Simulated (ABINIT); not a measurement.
A run of ABINIT 10.8.3 (patched build) is set up as follows.

Contents of run.abi:

```
pp_dirpath "./"
pseudos "Hf.GGA_PBE-JTH.xml, Te.GGA_PBE-JTH.xml"

acell 7.5445428678 7.5445428679 13.2892395309
rprim
     1.0000000000     0.0000000000     0.0000000000
    -0.5000000000     0.8660254038     0.0000000000
     0.0000000000     0.0000000000     1.0000000000
ntypat 2
znucl 72 52
natom 3
typat 1 2 2
xred
     0.0000000000     0.0000000000     0.0000000000
     0.6666666667     0.3333333333     0.7526993500
     0.3333333333     0.6666666667     0.2473006500

ecut 17.0
pawecutdg 34.0

kptopt 1
ngkpt 6 6 3
nshiftk 1
shiftk 0.0 0.0 0.0

ixc -116133

nband 16
occopt 3
tsmear 0.05 eV

nstep 100
tolvrs 1.0e-9

iomode 3
prtwf 0
prteig 0
prtebands 0
prtden 1
prtvha 1
prtvclmb 1
prtpot 1
```

Potentials or basis: JTH PAW PBE v2.0.

The run is started by

```console
$ abinit run.abi > log 2>&1
```

Problem. Predict the band gap on the k mesh.

Solution. None (metal or under the smearing width).

Problem. What does it give for the largest force?

Solution. 0.007 eV/Å.

Forces in eV/Å, atoms in the order of the input:
```
Hf   0.000  0.000  0.000
Te   0.000  0.000 -0.007
Te   0.000  0.000  0.007
```

Caveat: the PAW data sets were made with another functional, which shifts forces and pressure a little. The run has no spin-orbit coupling, so splittings on Hf, Te are missing.

Run time: the PBEsol single point behind this (3 atoms in its input) took 33 s of wall time on one thread of Arm Neoverse V1. The host was shared with other jobs.
